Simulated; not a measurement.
**Ca: LDA, GGA and meta-GGA on one cell**

How much do pressure and electronic structure of Ca hang on the functional? The cell is held and solved under LDA, PBEsol, r²SCAN.

Method: DFT, scalar-relativistic, functionals as named in each step.

### Step 1. The system as given

Symmetry: Fm-3m, No. 225, cubic system. The conventional cell has a = 5.588 Å, b = 5.588 Å, c = 5.588 Å, α = 90.00°, β = 90.00°, γ = 90.00°. Around Ca (site symmetry m-3m) lie 12 Ca at 3.95 Å.

Coordinates:

```
CELL_PARAMETERS angstrom
0.00000 2.79420 2.79420
2.79420 0.00000 2.79420
2.79420 2.79420 0.00000
ATOMIC_POSITIONS crystal
Ca 0.00000 0.00000 0.00000
```

### Step 2. LDA, LAPW

input.yaml reads:

```yaml
crystal:
  lattice:
    - [0.0, 2.7942, 2.7942]
    - [2.7942, 0.0, 2.7942]
    - [2.7942, 2.7942, 0.0]
  atoms:
    - { symbol: Ca, position: [0.0, 0.0, 0.0] }
kpoints:
  mp_grid: { grid: [11, 11, 11] }
  band_path:
    path:
      - [0.0, 0.0, 0.0]
      - [0.5, 0.0, 0.5]
      - [0.625, 0.25, 0.625]
      - [0.375, 0.375, 0.75]
      - [0.0, 0.0, 0.0]
      - [0.5, 0.5, 0.5]
      - [0.5, 0.25, 0.75]
      - [0.5, 0.0, 0.5]
    npoints: 5
scf:
  occupations: { method: fermi_dirac, width: 0.05 }
hamiltonian:
  xc: lda
  pseudopotentials: { kind: all_electron, lapw: { basis_error: 0.001 } }
output:
  forces: true
  stress: true
  eigenvalues: true
```

Run with:

```
$ dft run input.yaml --threads 1 --pin off --max-ram 2048MiB --backend cpu --events-out ev --progress --plain --runs-dir out
```

Standard output (excerpt; [...] marks lines left out):

```text
LAPW: plane waves up to 4.570 Å⁻¹, error target 1.0e-3 eV per atom; small_component_spin mean_spin; Ca in spheres of 1.976 Å, 10 of its electrons in bands, Dirac shells []
[...]
Pseudopotentials: kind: all_electron
Pseudopotential: Ca, LAPW, valence charge 10, Koelling and Harmon's equation, gaussian nucleus
Functional definition: SPW92
[...]
Crystal: 1 atoms, lattice volume = 43.632 Å³
Basis set: ecut = 79.5620471749052 eV, 65 PW (Γ), exchange–correlation at level 2
Bands: 9, of which v1, the nominal top of the filled ones, is band 5 counted from 1 (4 counted from 0)
Symmetry: 48 space group operations
Space group: Fm-3m (ITA 225), of the structure as read, at distance tolerance 3.5e-5 Å
k-points: 56 of 1331
[...]
SCF iter   1: F=—  HF=-18470.271903 eV  |F-HF|=—  |Δ(HF+E_count)|=         —  Δρ=2.99e-3  dr2=7.38e-3  ethr=7.40e-5  ⟨swp⟩=3.3  Hψ=4002  notcnv=0
[...]
SCF iter   5: F=-18470.271984 eV  HF=-18470.271984 eV  |F-HF|=2.71e-8  |Δ(HF+E_count)|=   1.09e-6  Δρ=4.81e-6  dr2=1.58e-8  ethr=7.69e-9  ⟨swp⟩=2.9  Hψ=1649  notcnv=0
[...]
NSCF: frozen V_eff on 36 k-points
SCF converged after 5 iterations
Free energy (F): -18470.271984 eV
[...]
E sigma→0 (E₀):  -18470.266310 eV
Entropy (-TS):   -0.011347 eV (-11.347 meV/atom)
Fermi energy:    4.792618 eV
[...]
--- Forces (eV/Å), atoms counted from 1 ---
  atom   1  Ca    -0.00000000     0.00000000    -0.00000000
[...]
--- Stress (GPa, compression-positive) ---
       -2.130108       0.000000       0.000000
        0.000000      -2.130108      -0.000000
        0.000000      -0.000000      -2.130108
  P = ⅓ Tr σ = -2.1301 GPa (-21.301 kbar)
--- Band table (eV; the first three rows and the last of 56) ---
  k-point 0: bands = ["-36.9407", "-18.0964", "-18.0964", "-18.0964", "0.8285", "6.9571", "6.9571", "6.9571", "7.9756"]
[...]
```

Run time: 2.5 s. Hardware: 1 thread of Arm Neoverse V1, shared host; peak memory 0.2 GiB.

This run gives: pressure -2.13 GPa; no gap.

### Step 3. LDA, PAW

Edit input.yaml of step 2 so:

```diff
@@ -24,3 +24,3 @@
   xc: lda
-  pseudopotentials: { kind: all_electron, lapw: { basis_error: 0.001 } }
+  pseudopotentials: { kind: paw }
 output:
@@ -29 +29,6 @@
   eigenvalues: true
+  efg: { contact_densities: true }
+  write_density: true
+  write_potential: true
+  elf: true
+  volumetric_format: npy
```

Run with:

```
$ dft run input.yaml --threads 1 --pin off --max-ram 2048MiB --backend cpu --events-out ev --progress --plain --runs-dir out
```

Standard output (excerpt; [...] marks lines left out):

```text
[...]
Pseudopotentials: kind: paw
Pseudopotential: Ca, paw, valence charge 10, recommended cutoff 420 eV (normal)
[... 1 set-up line as earlier in the session ...]
[...]
Crystal: 1 atoms, lattice volume = 43.632 Å³
Basis set: ecut = 420 eV, 869 PW (Γ)
Bands: 9, of which v1, the nominal top of the filled ones, is band 5 counted from 1 (4 counted from 0)
[... 2 set-up lines as earlier in the session ...]
k-points: 56 of 1331
[...]
SCF iter   1: F=—  HF=-1772.569091 eV  |F-HF|=—  |Δ(HF+E_count)|=         —  Δρ=3.53e-3  dr2=2.62e-3  ethr=1.77e-3  ⟨swp⟩=6.0  Hψ=4188  notcnv=0
[...]
SCF iter   6: F=-1772.569261 eV  HF=-1772.569261 eV  |F-HF|=5.53e-10  |Δ(HF+E_count)|=   4.04e-9  Δρ=1.19e-6  dr2=1.18e-9  ethr=2.41e-10  ⟨swp⟩=5.2  Hψ=2327  notcnv=0
[...]
NSCF: frozen V_eff on 36 k-points
SCF converged after 6 iterations
Free energy (F): -1772.569261 eV
[...]
E sigma→0 (E₀):  -1772.563588 eV
Entropy (-TS):   -0.011348 eV (-11.348 meV/atom)
Fermi energy:    4.512936 eV
[...]
--- Forces (eV/Å), atoms counted from 1 ---
  atom   1  Ca     0.00000000    -0.00000000    -0.00000000
[...]
--- Stress (GPa, compression-positive) ---
       -2.132174       0.000000       0.000000
        0.000000      -2.132174       0.000000
       -0.000000       0.000000      -2.132174
  P = ⅓ Tr σ = -2.1322 GPa (-21.322 kbar)
--- PAW observables at the nuclei: V_zz in 10²¹ V/m², potentials from the cell's mean, atoms counted from 1 ---
  atom   1  Ca V_zz =    +0.000000   η = 0.0000   by run symmetry: forbidden
            electrostatic potential = -2209.229082 V   contact ρ = 40975.941361 e/Å³
--- Band table (eV; the first three rows and the last of 56) ---
  k-point 0: bands = ["-37.2273", "-18.3861", "-18.3861", "-18.3861", "0.5491", "6.6768", "6.6768", "6.6768", "7.6940"]
[...]
```

Wall time 2.6 s (1 thread of Arm Neoverse V1, shared host); peak memory 0.29 GiB.

Read from it: pressure -2.13 GPa; no gap.

### Step 4. PBEsol, LAPW

Edit input.yaml of step 3 so:

```diff
@@ -23,4 +23,4 @@
 hamiltonian:
-  xc: lda
-  pseudopotentials: { kind: paw }
+  xc: pbesol
+  pseudopotentials: { kind: all_electron, lapw: { basis_error: 0.001 } }
 output:
@@ -29,6 +29 @@
   eigenvalues: true
-  efg: { contact_densities: true }
-  write_density: true
-  write_potential: true
-  elf: true
-  volumetric_format: npy
```

Run with:

```
$ dft run input.yaml --threads 1 --pin off --max-ram 2048MiB --backend cpu --events-out ev --progress --plain --runs-dir out
```

Standard output (excerpt; [...] marks lines left out):

```text
LAPW: plane waves up to 4.558 Å⁻¹, error target 1.0e-3 eV per atom; small_component_spin mean_spin; Ca in spheres of 1.976 Å, 10 of its electrons in bands, Dirac shells []
[...]
[... 2 set-up lines as earlier in the session ...]
Functional definition: PBEsol
[...]
Crystal: 1 atoms, lattice volume = 43.632 Å³
Basis set: ecut = 79.16627552990214 eV, 65 PW (Γ), exchange–correlation at level 2
Bands: 9, of which v1, the nominal top of the filled ones, is band 5 counted from 1 (4 counted from 0)
[... 2 set-up lines as earlier in the session ...]
k-points: 56 of 1331
[...]
SCF iter   1: F=—  HF=-18491.344725 eV  |F-HF|=—  |Δ(HF+E_count)|=         —  Δρ=3.29e-3  dr2=8.98e-3  ethr=9.01e-5  ⟨swp⟩=3.2  Hψ=3990  notcnv=0
[...]
SCF iter   5: F=-18491.347641 eV  HF=-18491.347641 eV  |F-HF|=5.19e-9  |Δ(HF+E_count)|=   1.35e-6  Δρ=3.64e-6  dr2=1.06e-8  ethr=9.35e-9  ⟨swp⟩=2.4  Hψ=1612  notcnv=0
[...]
NSCF: frozen V_eff on 36 k-points
SCF converged after 5 iterations
Free energy (F): -18491.347641 eV
[...]
E sigma→0 (E₀):  -18491.342047 eV
Entropy (-TS):   -0.011188 eV (-11.188 meV/atom)
Fermi energy:    4.921382 eV
[...]
--- Forces (eV/Å), atoms counted from 1 ---
  atom   1  Ca    -0.00000000     0.00000000    -0.00000000
[...]
--- Stress (GPa, compression-positive) ---
       -1.163909       0.000000      -0.000000
        0.000000      -1.163909       0.000000
       -0.000000       0.000000      -1.163909
  P = ⅓ Tr σ = -1.1639 GPa (-11.639 kbar)
--- Band table (eV; the first three rows and the last of 56) ---
  k-point 0: bands = ["-37.0074", "-18.0012", "-18.0012", "-18.0012", "0.9537", "7.2071", "7.2071", "7.2071", "8.2416"]
[...]
```

It took 2.4 s on 1 thread of Arm Neoverse V1, shared host; peak memory 0.2 GiB.

In short: pressure -1.16 GPa; no gap.

### Step 5. PBEsol, PAW

Edit input.yaml of step 4 so:

```diff
@@ -24,3 +24,3 @@
   xc: pbesol
-  pseudopotentials: { kind: all_electron, lapw: { basis_error: 0.001 } }
+  pseudopotentials: { kind: paw }
 output:
@@ -29 +29,2 @@
   eigenvalues: true
+  efg: { contact_densities: true }
```

Run with:

```
$ dft run input.yaml --threads 1 --pin off --max-ram 2048MiB --backend cpu --events-out ev --progress --plain --runs-dir out
```

Standard output (excerpt; [...] marks lines left out):

```text
[...]
[... 3 set-up lines as earlier in the session ...]
[...]
Crystal: 1 atoms, lattice volume = 43.632 Å³
Basis set: ecut = 420 eV, 869 PW (Γ), exchange–correlation on 54×54×54 points (8 copies of the dense FFT grid, shifted against one another)
Bands: 9, of which v1, the nominal top of the filled ones, is band 5 counted from 1 (4 counted from 0)
[... 2 set-up lines as earlier in the session ...]
k-points: 56 of 1331
[...]
SCF iter   1: F=—  HF=-1793.727270 eV  |F-HF|=—  |Δ(HF+E_count)|=         —  Δρ=2.00e-3  dr2=1.69e-3  ethr=1.77e-3  ⟨swp⟩=5.9  Hψ=4185  notcnv=0
[...]
SCF iter   6: F=-1793.726764 eV  HF=-1793.726764 eV  |F-HF|=4.09e-12  |Δ(HF+E_count)|=   3.40e-8  Δρ=3.83e-7  dr2=3.17e-11  ethr=7.64e-10  ⟨swp⟩=2.2  Hψ=1713  notcnv=0
[...]
NSCF: frozen V_eff on 36 k-points
SCF converged after 6 iterations
Free energy (F): -1793.726764 eV
[...]
E sigma→0 (E₀):  -1793.721170 eV
Entropy (-TS):   -0.011189 eV (-11.189 meV/atom)
Fermi energy:    4.642933 eV
[...]
--- Forces (eV/Å), atoms counted from 1 ---
  atom   1  Ca     0.00000000     0.00000000     0.00000000
[...]
--- Stress (GPa, compression-positive) ---
       -1.164997      -0.000000       0.000000
       -0.000000      -1.164997      -0.000000
        0.000000      -0.000000      -1.164997
  P = ⅓ Tr σ = -1.1650 GPa (-11.650 kbar)
--- PAW observables at the nuclei: V_zz in 10²¹ V/m², potentials from the cell's mean, atoms counted from 1 ---
  atom   1  Ca V_zz =    -0.000000   η = 0.0000   by run symmetry: forbidden
            electrostatic potential = -2209.109292 V   contact ρ = 41145.530071 e/Å³
--- Band table (eV; the first three rows and the last of 56) ---
  k-point 0: bands = ["-37.2849", "-18.2819", "-18.2819", "-18.2819", "0.6753", "6.9284", "6.9284", "6.9284", "7.9629"]
[...]
```

It took 2.7 s on 1 thread of Arm Neoverse V1, shared host; peak memory 0.29 GiB.

Read from it: pressure -1.16 GPa; no gap.

### Step 6. r²SCAN, LAPW

Edit input.yaml of step 5 so:

```diff
@@ -23,4 +23,4 @@
 hamiltonian:
-  xc: pbesol
-  pseudopotentials: { kind: paw }
+  xc: r2scan
+  pseudopotentials: { kind: all_electron, lapw: { basis_error: 0.001 } }
 output:
@@ -29,2 +29 @@
   eigenvalues: true
-  efg: { contact_densities: true }
```

Run with:

```
$ dft run input.yaml --threads 1 --pin off --max-ram 2048MiB --backend cpu --events-out ev --progress --plain --runs-dir out
```

Standard output (excerpt; [...] marks lines left out):

```text
LAPW: plane waves up to 4.551 Å⁻¹, error target 1.0e-3 eV per atom; small_component_spin mean_spin; Ca in spheres of 1.976 Å, 10 of its electrons in bands, Dirac shells []
[...]
[... 2 set-up lines as earlier in the session ...]
Functional definition: r2SCAN
[...]
Crystal: 1 atoms, lattice volume = 43.632 Å³
Basis set: ecut = 78.91527268689163 eV, 65 PW (Γ), exchange–correlation at level 3
Bands: 9, of which v1, the nominal top of the filled ones, is band 5 counted from 1 (4 counted from 0)
[... 2 set-up lines as earlier in the session ...]
k-points: 56 of 1331
[...]
SCF iter   1: F=—  HF=-18519.666793 eV  |F-HF|=—  |Δ(HF+E_count)|=         —  Δρ=4.27e-3  dr2=1.48e-2  dr2_τ=1.88e-3  ethr=1.48e-4  ⟨swp⟩=3.1  Hψ=3965  notcnv=0
[...]
the basis was enlarged: its passes take 861.3 KiB over the memory plan, 1 of 1 planned eigensolver slots
[...]
SCF iter   6: F=-18519.731613 eV  HF=-18519.731613 eV  |F-HF|=9.80e-9  |Δ(HF+E_count)|=   6.38e-7  Δρ=5.12e-6  dr2=2.28e-8  dr2_τ=6.13e-10  ethr=1.49e-8  ⟨swp⟩=2.0  Hψ=1579  notcnv=0
[...]
NSCF: frozen V_eff on 36 k-points
SCF converged after 6 iterations
Free energy (F): -18519.731613 eV
[...]
E sigma→0 (E₀):  -18519.726283 eV
Entropy (-TS):   -0.010660 eV (-10.660 meV/atom)
Fermi energy:    5.020268 eV
[...]
--- Forces (eV/Å), atoms counted from 1 ---
  atom   1  Ca    -0.00000000     0.00000000    -0.00000000
[...]
--- Stress (GPa, compression-positive) ---
       -0.203175       0.000000       0.000000
        0.000000      -0.203175       0.000000
        0.000000       0.000000      -0.203175
  P = ⅓ Tr σ = -0.2032 GPa (-2.032 kbar)
--- Band table (eV; the first three rows and the last of 56) ---
  k-point 0: bands = ["-38.8711", "-18.8898", "-18.8898", "-18.8898", "0.7875", "7.6750", "7.6750", "7.6750", "8.7600"]
[...]
```

It took 3.6 s on 1 thread of Arm Neoverse V1, shared host; peak memory 0.24 GiB.

In short: pressure -0.20 GPa; no gap.

### Step 7. r²SCAN, PAW

Edit input.yaml of step 6 so:

```diff
@@ -24,3 +24,3 @@
   xc: r2scan
-  pseudopotentials: { kind: all_electron, lapw: { basis_error: 0.001 } }
+  pseudopotentials: { kind: paw }
 output:
@@ -29 +29,2 @@
   eigenvalues: true
+  efg: { contact_densities: true }
```

Run with:

```
$ dft run input.yaml --threads 1 --pin off --max-ram 2048MiB --backend cpu --events-out ev --progress --plain --runs-dir out
```

Standard output (excerpt; [...] marks lines left out):

```text
[...]
[... 1 set-up line as earlier in the session ...]
Pseudopotential: Ca, paw, valence charge 10, recommended cutoff 500 eV (meta_gga)
[... 1 set-up line as earlier in the session ...]
[...]
Crystal: 1 atoms, lattice volume = 43.632 Å³
Basis set: ecut = 500 eV, 1067 PW (Γ), exchange–correlation on 120×120×120 points (64 copies of the dense FFT grid, shifted against one another)
Bands: 9, of which v1, the nominal top of the filled ones, is band 5 counted from 1 (4 counted from 0)
[... 2 set-up lines as earlier in the session ...]
k-points: 56 of 1331
[...]
SCF iter   1: F=—  HF=-1821.662412 eV  |F-HF|=—  |Δ(HF+E_count)|=         —  Δρ=4.42e-3  dr2=8.92e-3  dr2_τ=1.07e-3  ethr=1.77e-3  ⟨swp⟩=5.8  Hψ=4123  notcnv=0
[...]
SCF iter   6: F=-1821.678432 eV  HF=-1821.678432 eV  |F-HF|=3.41e-11  |Δ(HF+E_count)|=   7.18e-8  Δρ=2.29e-6  dr2=2.63e-9  dr2_τ=1.50e-10  ethr=1.00e-9  ⟨swp⟩=5.1  Hψ=2515  notcnv=0
[...]
NSCF: frozen V_eff on 36 k-points
SCF converged after 6 iterations
Free energy (F): -1821.678432 eV
[...]
E sigma→0 (E₀):  -1821.673104 eV
Entropy (-TS):   -0.010656 eV (-10.656 meV/atom)
Fermi energy:    4.744202 eV
[...]
--- Forces (eV/Å), atoms counted from 1 ---
  atom   1  Ca     0.00000000    -0.00000000    -0.00000000
[...]
--- Stress (GPa, compression-positive) ---
       -0.199253       0.000000       0.000000
        0.000000      -0.199253       0.000000
        0.000000      -0.000000      -0.199253
  P = ⅓ Tr σ = -0.1993 GPa (-1.993 kbar)
--- PAW observables at the nuclei: V_zz in 10²¹ V/m², potentials from the cell's mean, atoms counted from 1 ---
  atom   1  Ca V_zz =    +0.000000   η = 0.0000   by run symmetry: forbidden
            electrostatic potential = -2208.659108 V   contact ρ = 41210.022205 e/Å³
--- Band table (eV; the first three rows and the last of 56) ---
  k-point 0: bands = ["-39.1280", "-19.1557", "-19.1557", "-19.1557", "0.5136", "7.3986", "7.3986", "7.3986", "8.4845"]
[...]
```

Run time: 5.3 s. Hardware: 1 thread of Arm Neoverse V1, shared host; peak memory 0.4 GiB.

Result: pressure -0.20 GPa; no gap.

### Step 8. Functionals side by side

| run | pressure (GPa) | SCF cycles, by the record's count | time |
| --- | --- | --- | --- |
| LDA, LAPW | -2.13 | 5 | 2.5 s |
| LDA, PAW | -2.13 | 6 | 2.6 s |
| PBEsol, LAPW | -1.16 | 5 | 2.4 s |
| PBEsol, PAW | -1.16 | 6 | 2.7 s |
| r²SCAN, LAPW | -0.20 | 6 | 3.6 s |
| r²SCAN, PAW | -0.20 | 6 | 5.3 s |

### Step 9. What came out

| quantity | value |
| --- | --- |
| pressure, LDA (LAPW) | -2.13 GPa |
| pressure, PBEsol (LAPW) | -1.16 GPa |
| pressure, r²SCAN (LAPW) | -0.20 GPa |

What this shows: At the same cell the pressure rises in the order LDA (-2.1 GPa) < PBEsol (-1.2 GPa) < r²SCAN (-0.2 GPa) (LAPW): the lower it is, the smaller the cell that the functional wants. Over the pairs set side by side here (LDA, PBEsol, r²SCAN), PAW stays within 0.01 GPa of LAPW.
